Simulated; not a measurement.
**BaTiO3 (Pm-3m): the gap up the ladder of methods**

Aim: the gap of BaTiO3 (Pm-3m) at several levels of theory on one structure, with the time that each takes.

Method: density functionals, hybrids and G0W0, plane waves, PAW.

**What was measured.**

- Gap 3.28 eV: optical gap from first-derivative diffuse reflectance spectrum; UV-vis diffuse reflectance; powder (commercial cubic reference powder, crystallite size 31.8 nm) (“Influence of Rapid Heat Treatment on the Photocatalytic Activity and Stability of Barium Titanates Against a Broad Range of Pollutants”, 2024, pmc:11596716).

- Gap 3.2 eV: optical gap from first-derivative diffuse reflectance spectrum; UV-vis diffuse reflectance; powder (“Influence of Rapid Heat Treatment on the Photocatalytic Activity and Stability of Barium Titanates Against a Broad Range of Pollutants”, 2024, pmc:11596716).

Report form: the programs' logs are mostly left out.

In doubt: masses and optical values from hybrid runs of this build are listed as unsure (step 11), which bears on the screening that GW takes from such a start.

## Step 1: The starting structure

The structure is cubic, space group Pm-3m (No. 221). The conventional cell has a = 4.006 Å, b = 4.006 Å, c = 4.006 Å, α = 90.00°, β = 90.00°, γ = 90.00°. Nearest to Ba lie 12 O at 2.83 Å. Ti has 6 O at 2.00 Å nearest. O has 2 Ti at 2.00 Å and 4 Ba at 2.83 Å nearest. Farther neighbours and most contacts between anions are not listed.

The cell and positions come from the Crystallography Open Database and are kept as given unless a step says otherwise. Spin-orbit coupling is left out unless a step names it. The default PAW set here is soft_1. Its files were made with PBE; for other functionals the partial waves and projectors stay those of PBE.

## Step 2: LDA on the 6×6×6 mesh

This step: DFT, LDA, plane waves, PAW.

input.yaml reads:

```yaml
crystal:
  lattice:
    - [4.006, 0.0, 0.0]
    - [0.0, 4.006, 0.0]
    - [0.0, 0.0, 4.006]
  atoms:
    - { symbol: Ba, position: [0.5, 0.5, 0.5] }
    - { symbol: Ti, position: [0.0, 0.0, 0.0] }
    - { symbol: O, position: [0.5, 0.0, 0.0] }
    - { symbol: O, position: [0.0, 0.5, 0.0] }
    - { symbol: O, position: [0.0, 0.0, 0.5] }
kpoints:
  mp_grid: { grid: [6, 6, 6] }
  band_path:
    path: [[0.0, 0.0, 0.0], [0.0, 0.5, 0.0], [0.5, 0.5, 0.0], [0.5, 0.5, 0.5]]
    npoints: 1
hamiltonian:
  xc: lda
  pseudopotentials: { kind: paw, paw: { folder: "./paw" } }
scf:
  occupations: { method: fixed }
  n_extra_bands: 5
output:
  eigenvalues: true
```

On the command line:

```
dft run input.yaml --threads 3 --pin off --max-ram 92160MiB --backend cuda --events-out ev --progress --plain --runs-dir out --devices 1 --max-vram 13GiB
```

Elapsed: 10 s, on 1 × NVIDIA H100 80GB HBM3 (shared by 6 runs) with 3 threads of AMD EPYC 7R13 (Zen 3), shared host; peak memory 0.91 GiB; 3.3 s of CPU time.

This step gave:

| Item | Value |
| --- | --- |
| gap | 1.723 eV |
| valence top at | R |
| conduction bottom at | Γ |
| least direct gap | 1.822 eV |

Over mesh and listed points the gap is 1.723 eV, from k = (0.500, 0.500, 0.500) to k = Γ. The least direct gap found is 1.822 eV, at k = Γ. The program's warnings for this run: pseudo functional mismatch.

## Step 3: PBEsol on the 6×6×6 mesh

This step: DFT, PBEsol, plane waves, PAW.

input.yaml: that of step 2 with these lines changed.

```diff
@@ -17,3 +17,3 @@
 hamiltonian:
-  xc: lda
+  xc: pbesol
   pseudopotentials: { kind: paw, paw: { folder: "./paw" } }
@@ -24 +24,5 @@
   eigenvalues: true
+  write_density: true
+  write_potential: true
+  elf: true
+  volumetric_format: npy
```

Run time: 9.6 s. Hardware: 1 × NVIDIA H100 80GB HBM3 (shared by 6 runs) with 3 threads; peak memory 0.91 GiB.

This step gave:

```yaml
gap: 1.765 eV
valence_top_at: R
conduction_bottom_at: Γ
least_direct_gap: 1.866 eV
```

Over mesh and listed points the gap is 1.765 eV, from k = (0.500, 0.500, 0.500) to k = Γ. The least direct gap found is 1.866 eV, at k = Γ. PBEsol against LDA: 1.765 − 1.723 = +0.042 eV, with the same mesh, files and cutoff, and both edges at the same k points. The program's warnings for this run: pseudo functional mismatch.

## Step 4: PBE on the 6×6×6 mesh

Levels along a band path and on the mesh show where this functional puts the band edges.

This step: DFT, PBE, plane waves, PAW.

input.yaml, the sections that differ from step 3:

```yaml
kpoints:
  mp_grid: { grid: [6, 6, 6] }
  band_path:
    path:
      - [[0.0, 0.0, 0.0], [0.0, 0.5, 0.0], [0.5, 0.5, 0.0], [0.0, 0.0, 0.0], [0.5, 0.5, 0.5], [0.0, 0.5, 0.0]]
      - [[0.5, 0.5, 0.5], [0.5, 0.5, 0.0]]
    npoints: 10
hamiltonian:
  xc: pbe
  pseudopotentials: { kind: paw, paw: { folder: "./paw" } }
scf:
  occupations: { method: fermi_dirac, width: 0.02 }
  n_extra_bands: 5
# crystal, output: as in step 3
```

The job ended after 17 s (1 × NVIDIA H100 80GB HBM3 (shared by 6 runs) with 3 threads; peak memory 0.93 GiB; 3.1 s of CPU time).

This step gave:

```yaml
gap: 1.809 eV
valence_top_at: R
conduction_bottom_at: Γ
least_direct_gap: 1.912 eV
```

Over mesh and path the gap is 1.809 eV, from k = (0.500, 0.500, 0.500) to k = Γ. The least direct gap found is 1.912 eV, at k = Γ. PBE against PBEsol: 1.809 − 1.765 = +0.044 eV, with the same mesh, files and cutoff, and both edges at the same k points.

## Step 5: PBE+SOC on the 6×6×6 mesh

This run has two-component orbitals with spin-orbit coupling.

This step: DFT, PBE with spin-orbit coupling, plane waves, PAW.

input.yaml reads:

```yaml
crystal:
  lattice:
    - [4.006, 0.0, 0.0]
    - [0.0, 4.006, 0.0]
    - [0.0, 0.0, 4.006]
  atoms:
    - { symbol: Ba, position: [0.5, 0.5, 0.5] }
    - { symbol: Ti, position: [0.0, 0.0, 0.0] }
    - { symbol: O, position: [0.5, 0.0, 0.0] }
    - { symbol: O, position: [0.0, 0.5, 0.0] }
    - { symbol: O, position: [0.0, 0.0, 0.5] }
kpoints:
  mp_grid: { grid: [6, 6, 6] }
  band_path:
    path: [[0.0, 0.0, 0.0], [0.0, 0.5, 0.0], [0.5, 0.5, 0.0], [0.5, 0.5, 0.5]]
    npoints: 1
hamiltonian:
  xc: pbe
  pseudopotentials: { kind: paw_fr, paw: { folder: "./paw" } }
scf:
  occupations: { method: fixed }
  n_extra_bands: 10
magnetization:
  noncollinear: true
  spin_orbit: true
output:
  eigenvalues: true
```

Run time: 14 s. Hardware: 1 × NVIDIA H100 80GB HBM3 (shared by 6 runs) with 3 threads; peak memory 1 GiB.

This step gave:

| Property | Result |
| --- | --- |
| gap | 1.793 eV |
| valence top at | R |
| conduction bottom at | Γ |
| least direct gap | 1.854 eV |

Over mesh and listed points the gap is 1.793 eV, from k = (0.500, 0.500, 0.500) to k = Γ. The least direct gap found is 1.854 eV, at k = Γ. PBE+SOC against PBE: 1.793 − 1.809 = −0.016 eV, with the same mesh, set of files (read in its fully relativistic form for the spin-orbit run) and cutoff, and both edges at the same k points. The spin-orbit run sees mesh and listed points alone, so its gap is an upper bound: the coupling can move an edge off these points, and the change over the zone, its sign included where it is small, is not known.

## Step 6: r2SCAN on the 6×6×6 mesh

r2SCAN is a meta-GGA: it depends on the kinetic-energy density as well as on the density and its gradient.

This step: DFT, r2SCAN, plane waves, PAW.

input.yaml, the sections that differ from step 5:

```yaml
hamiltonian:
  xc: r2scan
  pseudopotentials: { kind: paw, paw: { folder: "./paw" } }
scf:
  occupations: { method: fixed }
  n_extra_bands: 5
output:
  eigenvalues: true
  write_density: true
  write_potential: true
  elf: true
  volumetric_format: npy
# crystal, kpoints: as in step 5
# magnetization: removed
```

It took 15 s on 1 × NVIDIA H100 80GB HBM3 (shared by 6 runs) with 3 threads; peak memory 0.99 GiB; 4.4 s of CPU time.

This step gave:

```yaml
gap: 2.155 eV
valence_top_at: R
conduction_bottom_at: Γ
least_direct_gap: 2.266 eV
```

Over mesh and listed points the gap is 2.155 eV, from k = (0.500, 0.500, 0.500) to k = Γ. The least direct gap found is 2.266 eV, at k = Γ. r2SCAN against PBE: 2.155 − 1.809 = +0.346 eV. The runs also differ in plane-wave cutoff (420 eV and 500 eV), so how much of this comes from the functional alone is not known.

## Step 7: HSE06 on the 4×4×4 mesh

HSE06 mixes in a quarter of exact exchange at short range.

This step: DFT, HSE06, plane waves, PAW.

input.yaml, the sections that differ from step 6:

```yaml
kpoints:
  mp_grid: { grid: [4, 4, 4] }
  band_path:
    path: [[0.0, 0.0, 0.0], [0.0, 0.5, 0.0], [0.5, 0.5, 0.0], [0.5, 0.5, 0.5]]
    npoints: 1
hamiltonian:
  xc: hse06
  pseudopotentials: { kind: paw, paw: { folder: "./paw" } }
output:
  eigenvalues: true
# crystal, scf: as in step 6
```

Elapsed: 28 s, on 1 × NVIDIA H100 80GB HBM3 (shared by 6 runs) with 3 threads; peak memory 1.1 GiB.

Numbers from this step:

```yaml
gap: 3.186 eV
valence_top_at: R
conduction_bottom_at: Γ
least_direct_gap: 3.272 eV
exact_exchange_fraction: 0.25
```

Over mesh and listed points the gap is 3.186 eV, from k = (0.500, 0.500, 0.500) to k = Γ. The least direct gap found is 3.272 eV, at k = Γ. HSE06 against PBE: 3.186 − 1.809 = +1.377 eV. The runs also differ in mesh (6×6×6 and 4×4×4), so how much of this comes from the functional alone is not known.

## Step 8: PBE0 on the 4×4×4 mesh

PBE0 mixes in a quarter of exact exchange at all distances.

This step: DFT, PBE0, plane waves, PAW.

input.yaml: that of step 7 with these lines changed.

```diff
@@ -17,3 +17,3 @@
 hamiltonian:
-  xc: hse06
+  xc: pbe0
   pseudopotentials: { kind: paw, paw: { folder: "./paw" } }
```

Run time: 19 s. Hardware: 1 × NVIDIA H100 80GB HBM3 (shared by 6 runs) with 3 threads; peak memory 1.1 GiB.

This step gave:

```
gap                     : 3.930 eV
valence top at          : R
conduction bottom at    : Γ
least direct gap        : 4.001 eV
exact-exchange fraction : 0.25
```

Over mesh and listed points the gap is 3.930 eV, from k = (0.500, 0.500, 0.500) to k = Γ. The least direct gap found is 4.001 eV, at k = Γ. PBE0 against HSE06: 3.930 − 3.186 = +0.744 eV, with the same mesh, files and cutoff, and both edges at the same k points.

## Step 9: DDH-PBE0 on the 4×4×4 mesh

The input asks for a share of exact exchange of one over the crystal's ε∞, which the program works out first.

This step: DFT, dielectric-dependent PBE0 (fraction 1/eps_inf of PBE), plane waves, PAW.

input.yaml: that of step 8 with these lines changed.

```diff
@@ -11,2 +11,3 @@
     - { symbol: O, position: [0.0, 0.0, 0.5] }
+  host: atoms
 kpoints:
@@ -17,3 +18,6 @@
 hamiltonian:
-  xc: pbe0
+  xc:
+    exchange: pbe
+    correlation: pbe
+    exx: { coeff: inverse_dielectric }
   pseudopotentials: { kind: paw, paw: { folder: "./paw" } }
```

Run time: 37 s. Hardware: 1 × NVIDIA H100 80GB HBM3 (shared by 6 runs) with 3 threads; peak memory 1.3 GiB; 26 s of CPU time.

This step gave:

| Quantity | Value |
| --- | --- |
| gap | 3.035 eV |
| valence top at | R |
| conduction bottom at | Γ |
| least direct gap | 3.119 eV |
| exact-exchange fraction | 0.1495 |

Over mesh and listed points the gap is 3.035 eV, from k = (0.500, 0.500, 0.500) to k = Γ. The least direct gap found is 3.119 eV, at k = Γ. DDH-PBE0 against PBE0: 3.035 − 3.930 = −0.895 eV, with the same mesh, files and cutoff, and both edges at the same k points.

## Step 10: G0W0@PBE, 4×4×4 mesh, 509 empty bands, screening to 230 eV

G0W0 replaces the xc potential by a self-energy built once from the orbitals of the start. Levels are corrected in the window of bands that the input names, at points of the mesh.

This step: G0W0 on PBE, plane waves, PAW.

input.yaml reads:

```yaml
crystal:
  lattice:
    - [4.006, 0.0, 0.0]
    - [0.0, 4.006, 0.0]
    - [0.0, 0.0, 4.006]
  atoms:
    - { symbol: Ba, position: [0.5, 0.5, 0.5] }
    - { symbol: Ti, position: [0.0, 0.0, 0.0] }
    - { symbol: O, position: [0.5, 0.0, 0.0] }
    - { symbol: O, position: [0.0, 0.5, 0.0] }
    - { symbol: O, position: [0.0, 0.0, 0.5] }
kpoints:
  mp_grid: { grid: [4, 4, 4] }
hamiltonian:
  xc: pbe
  pseudopotentials: { kind: paw, paw: { folder: "./paw" } }
scf:
  occupations: { method: fixed }
gw:
  n_empty_bands: 509
  ecut_chi: 230.0
  qp_bands: [v2, c2]
  qp_kpoints: band_edges
  screening: { model: contour_deformation }
```

Wall time 27 s (1 × NVIDIA H100 80GB HBM3 (shared by 6 runs) with 3 threads); peak memory 1.6 GiB; 14 s of CPU time.

This step gave:

* bands summed: 529
* RPA ε∞ on this mesh (eigenvalues): 6.989, 6.989, 6.989
* plane waves in the screening matrix: 485
* G0W0 gap over the corrected points: 3.199 eV
* k of the valence top: -0.5, -0.5, -0.5
* k of the conduction bottom: 0, 0, 0
* starting gap on the mesh: 1.791 eV
* Z at the valence top: 0.7018
* Z at the conduction bottom: 0.7231
* least direct G0W0 gap over the corrected points: 3.323 eV

Over 9 of 10 irreducible mesh points the G0W0 gap is 3.199 eV, from k = (-0.500, -0.500, -0.500) to k = Γ. The PBE gap of this run on the mesh is 1.791 eV. The two states that bound the G0W0 gap lie that far apart at the start, so the correction of the gap is 3.199 − 1.791 = +1.408 eV.

## Step 11: G0W0@HSE06, 4×4×4 mesh, 236 empty bands, screening to 138 eV

This step: G0W0 on HSE06, plane waves, PAW.

input.yaml: that of step 10 with these lines changed.

```diff
@@ -14,3 +14,3 @@
 hamiltonian:
-  xc: pbe
+  xc: hse06
   pseudopotentials: { kind: paw, paw: { folder: "./paw" } }
@@ -19,4 +19,4 @@
 gw:
-  n_empty_bands: 509
-  ecut_chi: 230.0
+  n_empty_bands: 236
+  ecut_chi: 138
   qp_bands: [v2, c2]
```

Elapsed: 37 s, on 1 × NVIDIA H100 80GB HBM3 (shared by 6 runs) with 3 threads; peak memory 1.4 GiB; 22 s of CPU time.

This step gave:

| Quantity | Value |
| --- | --- |
| bands summed | 256 |
| RPA ε∞ on this mesh (eigenvalues) | 4.877, 4.877, 4.877 |
| plane waves in the screening matrix | 251 |
| G0W0 gap over the corrected points | 3.407 eV |
| k of the valence top | -0.5, -0.5, -0.5 |
| k of the conduction bottom | 0, 0, 0 |
| starting gap on the mesh | 3.186 eV |
| Z at the valence top | 0.7543 |
| Z at the conduction bottom | 0.7698 |
| least direct G0W0 gap over the corrected points | 3.530 eV |

Over 8 of 10 irreducible mesh points the G0W0 gap is 3.407 eV, from k = (-0.500, -0.500, -0.500) to k = Γ. The HSE06 gap of this run on the mesh is 3.186 eV. The two states that bound the G0W0 gap lie that far apart at the start, so the correction of the gap is 3.407 − 3.186 = +0.221 eV. G0W0@HSE06 against G0W0@PBE with 256 bands (a further run, in the table below): 3.407 − 3.151 = +0.256 eV, with the same mesh, files and cutoffs, and both edges at the same k points.

## Step 12: G0W0@LDA, 4×4×4 mesh, 236 empty bands, screening to 138 eV

This step: G0W0 on LDA, plane waves, PAW.

input.yaml: that of step 11 with these lines changed.

```diff
@@ -14,3 +14,3 @@
 hamiltonian:
-  xc: hse06
+  xc: lda
   pseudopotentials: { kind: paw, paw: { folder: "./paw" } }
```

Elapsed: 17 s, on 1 × NVIDIA H100 80GB HBM3 (shared by 6 runs) with 3 threads; peak memory 1.2 GiB.

This step gave:

* bands summed: 256
* RPA ε∞ on this mesh (eigenvalues): 7.275, 7.275, 7.275
* plane waves in the screening matrix: 251
* G0W0 gap over the corrected points: 3.217 eV
* k of the valence top: -0.5, -0.5, -0.5
* k of the conduction bottom: 0, 0, 0
* starting gap on the mesh: 1.706 eV
* Z at the valence top: 0.7053
* Z at the conduction bottom: 0.7269
* least direct G0W0 gap over the corrected points: 3.320 eV

Over 9 of 10 irreducible mesh points the G0W0 gap is 3.217 eV, from k = (-0.500, -0.500, -0.500) to k = Γ. The LDA gap of this run on the mesh is 1.706 eV. The two states that bound the G0W0 gap lie that far apart at the start, so the correction of the gap is 3.217 − 1.706 = +1.511 eV. G0W0@LDA against G0W0@HSE06 with 256 bands: 3.217 − 3.407 = −0.190 eV, with the same mesh, files and cutoffs, and both edges at the same k points. The program's warnings for this run: pseudo functional mismatch.

(Part 1 of 2 ends here.)

[Paths, hosts, dates, memory and timing lines, banners, echoed tables and standing remarks are left out of the program output.]

[Logs are printed without paths, hosts, clocks, repeated set-up lines and the standing remarks that a program may print on its own settings, such as how far it seeks lower states.]

[Runs of the session that timed out or met a known fault of the program may be left out.]

[Cells called generated may have been cut or substituted from an entry of the Crystallography Open Database or the Materials Project.]

[Hosts, paths, dates, database ids (printed as entryN), source tags and the programs' standing remarks are cut or masked in the printed files.]

[Where an RPA ε∞ is given, it is that of the G0W0 mesh and is not shown converged in it. Names of k-points follow the symmetry that the program found, which can be lower than the space group named. Band edges on a path are those of the sampled points; other points can move an edge, and change direct to indirect where valleys lie close.]

[Hybrid gaps are those of their k-mesh and are not shown converged in it.]
